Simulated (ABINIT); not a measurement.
Runs of ABINIT 10.8.3 (patched build) on ScAs. The structure is cubic, space group Fm-3m (No. 225). Conventional cell: a = 5.464 Å, b = 5.464 Å, c = 5.464 Å, α = 90.00°, β = 90.00°, γ = 90.00°. As (site symmetry m-3m) is surrounded by 6 Sc at 2.73 Å. Sc (site symmetry m-3m) has 6 As at 2.73 Å as nearest neighbours. 

```csv
task,level,potentials or basis,k mesh,cutoff (eV),fine-grid cutoff,mesh quality,gap on the mesh (eV),pressure (GPa),V0 of scaled cells (Å³/atom),B0 (GPa)
single point,LDA,JTH PAW LDA v2.0,5 × 5 × 5,408,816.342 eV,coarse,none,-5.3,-,-
single point,PBE,JTH PAW PBE v2.0,10 × 10 × 10,408,816.342 eV,not flagged,none,0.9,-,-
band structure,HCTH407,JTH PAW PBE v2.0,8 × 8 × 8,408,816.342 eV,not flagged,none,(c),-,-
band structure,PBE,JTH PAW PBE v2.0,8 × 8 × 8,408,816.342 eV,not flagged,none,0.9,-,-
equation of state,PBEsol,JTH PAW PBE v2.0,8 × 8 × 8,408,816.342 eV,not flagged,-,-,19.84,(a)
equation of state,BP86,JTH PAW PBE v2.0,8 × 8 × 8,408,816.342 eV,not flagged,-,-,20.71,85
band structure,r2SCAN,JTH PAW PBE v2.0 sp,8 × 8 × 8,490,979.61 eV,not flagged,none,0.6,-,-
single point,PBE,JTH PAW PBE v2.0,5 × 5 × 5,408,816.342 eV,coarse,none,(b),-,-
```

Alike in all rows: no spin polarisation; cell as given; smearing fermi-dirac 0.05 eV.

Problem. Fill in the values left out.

Solution. (a) 93; (b) 1.0; (c) 2.2.

Caveats: some runs use coarse meshes; the PAW data sets were made with another functional, which shifts forces and pressure a little (some runs); pressures at fixed basis lie under the slope of the energies (some runs); this set keeps more shells in the core, which shifts pressures and gaps (some runs).

A k mesh can miss the band edges, and the runs leave out spin-orbit coupling on As.

A gap of «none» marks a metal or a gap under the smearing width.

The runs don't all hold the same shells in valence.

Wall time of the runs with 2 atoms in the input: LDA single point, 7.1 s; PBE single point (2 runs), 9.6 to 30 s each; PBE band structure, 58 s; HCTH407 band structure, 81 s; BP86 equation of state, 1.7 min; PBEsol equation of state, 1.8 min; r2SCAN band structure, 2.9 min. They ran on one thread of Arm Neoverse V1. Launch command: `abinit run.abi > log 2>&1`. Each time covers all that its run computed. The hosts were shared with other jobs.
